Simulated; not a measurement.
# LuP (Fm-3m): single point with PBE

Aim: the single point of LuP with PBE.

All numbers are computed with an electronic-structure code; they aren't measurements. Logs are shortened: lines on timing, memory, paths and dates and some standing lists are left out, and cuts for length are marked.

## 1. Starting point

Symmetry: Fm-3m, No. 225, cubic system. Conventional cell: a = 5.524 Å, b = 5.524 Å, c = 5.524 Å, α = 90.00°, β = 90.00°, γ = 90.00°. Around Lu (site symmetry m-3m) lie 6 P at 2.76 Å. P (site symmetry m-3m) has 6 Lu at 2.76 Å as nearest neighbours.

The cell comes from a database or a generator and needn't be the stable form of this composition.

## 2. Single point, PBE

Input file input.yaml:

```yaml
crystal:
  lattice:
    - [0.0, 2.7618574834, 2.7618574834]
    - [2.7618574834, 0.0, 2.7618574834]
    - [2.7618574834, 2.7618574834, 0.0]
  atoms:
    - { symbol: Lu, position: [0.0, 0.0, 0.0] }
    - { symbol: P, position: [0.5, 0.5, 0.5] }
kpoints:
  mp_grid: { grid: [4, 4, 4] }
scf:
  occupations: { method: fermi_dirac, width: 0.03 }
hamiltonian:
  xc: pbe
  pseudopotentials: { kind: all_electron, lapw: { basis_error: 0.002 } }
output:
  forces: true
  stress: true
  eigenvalues: true
```

Potentials or basis: all-electron LAPW, scalar-relativistic.

Run with:

```console
$ dft run input.yaml --threads 1 --pin off --max-ram 2560MiB --backend cpu --events-out ev --progress --plain --runs-dir out
```

The program printed:

```text
Warning: RAYON_NUM_THREADS=1 ignored (pool sized by the plan → 1); use --threads N
LAPW: plane waves up to 7.082 Å⁻¹, error target 2.0e-3 eV per atom; small_component_spin mean_spin; P in spheres of 1.161 Å, 13 of its electrons in bands, Dirac shells []; Lu in spheres of 1.601 Å, 35 of its electrons in bands, Dirac shells [] (how accurate: hamiltonian.pseudopotentials.lapw.basis_error, Limitations)
Engine: dft, x86_64-unknown-linux-gnu
Pseudopotentials: kind: all_electron
Pseudopotential: Lu, LAPW, valence charge 35, lapw/all_electron/scalar/gaussian/Lu, Koelling and Harmon's equation, gaussian nucleus
Pseudopotential: P, LAPW, valence charge 13, lapw/all_electron/scalar/gaussian/P, Koelling and Harmon's equation, gaussian nucleus
Functional definition: PBE
  parameter kappa = 0.804
  parameter beta = 0.06672455060314922
  exchange = pbe_x(kappa = kappa, mu = beta*pi^2/3)
  correlation = pbe_c(beta = beta)
Crystal: 2 atoms, lattice volume = 42.134 Å³
Basis set: ecut = 191.08311794577685 eV, 259 PW (Γ), exchange–correlation at level 2
Bands: 29, of which v1, the nominal top of the filled ones, is band 24 counted from 1 (23 counted from 0)
Symmetry: 48 space group operations
Space group: Fm-3m (ITA 225), of the structure as read, at distance tolerance 3.5e-5 Å
k-points: 8 of 64
Non-local potential: Lu, projectors of the file, none
Non-local potential: P, projectors of the file, none
Initial density: superposition of atomic densities (chi_scale 0.1, normalization cell, long waves kept (reshape's long-wave potential 0.00 eV rms))
Initial wavefunctions: plane waves of lowest kinetic energy (no species holds an atomic orbital)
Functional: x = pbe(κ = 0.804, μ = 0.2195149727645171), c = pbe(β = 0.06672455060314922)
iter 1 solved again at ethr=2.74e-3 eV; its pass at ethr=1.00e-1 eV (dr2=1.31e0 eV) is discarded
SCF iter   1: F=—  HF=-405555.616983 eV  |F-HF|=—  |Δ(HF+E_count)|=         —  Δρ=3.99e-2  dr2=1.32e0  ethr=2.74e-3  ⟨swp⟩=2.0  Hψ=1468  notcnv=0
preconditioner: auto → none  [insulator: Δε(μ)=0.364 eV  Ē_g=12.754 eV  σ=0.030 eV  W_gap=1.00  n_scr=14 (ndim 8)  ℏωp=30.3 eV  f_vac=0.000  D(μ)=0.01/eV (n_scr^D=0)  ε∞_Penn≈6.6]
iter 2 solved again at ethr=7.88e-5 eV; its pass at ethr=2.74e-3 eV (dr2=3.78e-2 eV) is discarded
SCF iter   2: F=—  HF=-405555.263565 eV  |F-HF|=—  |Δ(HF+E_count)|=   3.53e-1  Δρ=1.06e-2  dr2=3.78e-2  ethr=7.88e-5  ⟨swp⟩=2.0  Hψ=1192  notcnv=0
SCF iter   3: F=—  HF=-405555.153025 eV  |F-HF|=—  |Δ(HF+E_count)|=   1.11e-1  Δρ=6.43e-3  dr2=1.71e-2  ethr=7.88e-5  ⟨swp⟩=2.9  Hψ=745  notcnv=0
SCF iter   4: F=—  HF=-405555.142694 eV  |F-HF|=—  |Δ(HF+E_count)|=         —  Δρ=3.63e-3  dr2=4.99e-3  ethr=3.55e-5  ⟨swp⟩=2.0  Hψ=685  notcnv=0
the basis was enlarged: its passes take 102.3 KiB over the memory plan, 1 of 1 planned eigensolver slots
SCF iter   5: F=—  HF=-405555.144284 eV  |F-HF|=—  |Δ(HF+E_count)|=   1.59e-3  Δρ=6.58e-4  dr2=1.34e-4  ethr=1.04e-5  ⟨swp⟩=2.0  Hψ=695  notcnv=0
SCF iter   6: F=—  HF=-405555.144373 eV  |F-HF|=—  |Δ(HF+E_count)|=   8.90e-5  Δρ=8.20e-5  dr2=1.66e-6  ethr=2.80e-7  ⟨swp⟩=2.1  Hψ=679  notcnv=0
SCF iter   7: F=-405555.144375 eV  HF=-405555.144375 eV  |F-HF|=3.15e-8  |Δ(HF+E_count)|=   2.40e-6  Δρ=8.28e-6  dr2=1.49e-8  ethr=3.46e-9  ⟨swp⟩=3.0  Hψ=703  notcnv=0
SCF 1 converged in 7 iterations: F = -405555.144375 eV  dr2 = 1.49e-8
SCF converged after 7 iterations
Free energy (F): -405555.144375 eV
Harris-Foulkes:  -405555.144375 eV  (|F-HF|=3.15e-8)
Internal energy: -405555.144375 eV  (E = F + TS)
E sigma→0 (E₀):  -405555.144375 eV
Entropy (-TS):   -0.000000 eV (-0.000 meV/atom)
Fermi energy:    13.775071 eV
--- Per-component energies (eV) ---
  E_band       = -2602.766289
  E_kinetic    = 448853.355749
  E_xc         = -8842.579867
  E_electrostatic = -845565.920258  (all electrons and nuclei)
  E_smearing   = -0.000000  (= −TS)
  E_closure    = 0.000000  (closes the sum)
  E_atoms      = -405542.179907  (free atoms, spherical and without spin; not in F)
  Σ components = -405555.144375   (vs F -405555.144375, Δ=0.00e0)
  Basis errors (estimates in eV, not in F): energy 6.9e-4 per atom: plane waves 5.9e-4 (3.2e-4 summed), levels above the bands 2.5e-66, relativity 7.2e-8, radial functions 9.5e-5, core shells 1.8e-7; eigenvalues (radial functions only) 4.6e-6; not estimated: angular momenta, meshes, grids; target (lapw.basis_error) 2.0e-3; muffin-tin radii P 1.161 Å, Lu 1.601 Å
--- Forces (eV/Å), atoms counted from 1 ---
  atom   1  Lu     0.00000000    -0.00000000    -0.00000000
  atom   2  P     -0.00000000    -0.00000000    -0.00000000
  max |Σ_I F_I| component: 1.01e-29 eV/Å
--- Stress (GPa, compression-positive) ---
        0.294179      -0.000000       0.000000
       -0.000000       0.294179      -0.000000
        0.000000      -0.000000       0.294179
  P = ⅓ Tr σ = 0.2942 GPa (2.942 kbar)
--- Band table (eV; the first three rows and the last of 8) ---
  k-point 0: bands = ["-172.5660", "-172.5660", "-172.5660", "-172.5561", "-172.5561", "-153.1753", "-103.6436", "-103.6436", "-103.6436", "-41.7939", "-12.4343", "-12.4343", "-12.4343", "2.8095", "9.3461", "9.3461", "9.3461", "9.3973", "9.4521", "9.4521", "9.4521", "14.4662", "14.4662", "14.4662", "15.5045", "15.5045", "15.5045", "16.3373", "16.3373"]
  k-point 1: bands = ["-172.5660", "-172.5660", "-172.5660", "-172.5561", "-172.5561", "-153.1753", "-103.6436", "-103.6436", "-103.6436", "-41.7912", "-12.5269", "-12.4443", "-12.4443", "3.6224", "9.3114", "9.3820", "9.3820", "9.4094", "9.4317", "9.4317", "9.4530", "11.2372", "12.6430", "12.6430", "16.3175", "16.6618", "16.6618", "19.2689", "19.2689"]
  k-point 2: bands = ["-172.5660", "-172.5660", "-172.5660", "-172.5561", "-172.5561", "-153.1753", "-103.6436", "-103.6436", "-103.6436", "-41.7885", "-12.6170", "-12.4542", "-12.4542", "4.8090", "8.8605", "9.4097", "9.4097", "9.4153", "9.4363", "9.4363", "9.4538", "9.4657", "11.7593", "11.7593", "17.9316", "18.6413", "18.6413", "18.6982", "21.1932"]
  k-point 7: bands = ["-172.5660", "-172.5660", "-172.5660", "-172.5561", "-172.5561", "-153.1753", "-103.6436", "-103.6436", "-103.6436", "-41.7867", "-12.5427", "-12.5427", "-12.5015", "4.6051", "9.3665", "9.4024", "9.4024", "9.4281", "9.4281", "9.4369", "9.4511", "11.2111", "11.2111", "11.2623", "17.1183", "17.1183", "17.4958", "19.6363", "19.7471"]
```

Run time: 3.9 s. Hardware: 1 thread of Intel Xeon Platinum 8259CL at 2.50GHz (Skylake/Cascade Lake), shared host; peak memory 0.28 GiB.

Results:

```
Free energy : -405555.1444 eV
Pressure    : 0.3 GPa
```

Levels at points of the mesh, in eV from the Fermi level:
```
             k point  band 21  band 22  band 23  band 24  band 25  band 26  band 27  band 28
  (0.00, 0.00, 0.00)    -4.32     0.69     0.69     0.69     1.73     1.73     1.73     2.56
 (0.00, 0.00, -0.50)    -4.32    -4.31    -2.02    -2.02     4.16     4.87     4.87     4.92
(0.00, -0.50, -0.50)    -4.34    -3.02    -0.67    -0.67    -0.44     3.40     3.84     5.84
```

Caveat: the k mesh is coarse (spacing up to 0.49 Å⁻¹), so the values aren't converged. Spin-orbit coupling is left out, which matters for the levels of Lu.
